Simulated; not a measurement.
## Co3Sn2S2: single point with PBEsol

Crystal: Co3Sn2S2.

```
Sn Co S
1.0
     2.67869    1.54655    4.37580
    -2.67869    1.54655    4.37580
     0.00000   -3.09309    4.37580
Sn Co S
2 3 2
Direct
  0.00000 0.00000 0.00000
  0.50000 0.50000 0.50000
  0.00000 0.50000 0.00000
  0.50000 0.00000 0.00000
  0.00000 0.00000 0.50000
  0.71700 0.71700 0.71700
  0.28300 0.28300 0.28300
```

| Quantity | Value |
| --- | --- |
| Program | unnamed code |
| Task | single point |
| Functional | PBEsol |
| Potentials or basis | built-in PAW |
| Cutoff | 420 eV (not typed: the program's choice for these potentials) |
| k mesh | 5 × 5 × 5 |
| Occupations | fermi-dirac, width 0.05 eV |
| Spin | collinear spin, ferromagnetic start |
| Starting moments | [0.0, 0.0, 3.0, 3.0, 3.0, 0.0, 0.0] μB |
| Fixed moment | 9 μB |

```json
{
  "Pressure": "14.6 GPa",
  "Largest force": "2.043 eV/Å",
  "Net moment": "9.00 μB per cell",
  "Absolute moment": "9.01 μB per cell",
  "Site moments": "Sn +0.26, +0.25; Co +2.09; S +0.34 μB"
}
```

Forces on the atoms (eV/Å):
```
Sn   0.000  0.000  0.000
Sn   0.000  0.000  0.000
Co   0.000  0.000  0.000
Co   0.000  0.000  0.000
Co   0.000  0.000  0.000
S    0.000  0.000 -2.043
S    0.000  0.000  2.043
```

Stress tensor (GPa, compression positive):
```
12.38  0.00  0.00
 0.00 12.38  0.00
 0.00  0.00 18.97
```

Run time: 6.1 s on 4 threads of Arm Neoverse V1, on a shared host, peak memory 0.62 GiB.

Caveat: the total moment is fixed, so each spin has its own Fermi level; the PAW data sets come from PBE, with cores solved anew for the run's functional, which leaves a small shift of forces and pressure; forces of over 1 eV/Å show positions far from the minimum, so gaps and moduli don't describe the material at rest; the thresholds are loose for stress.
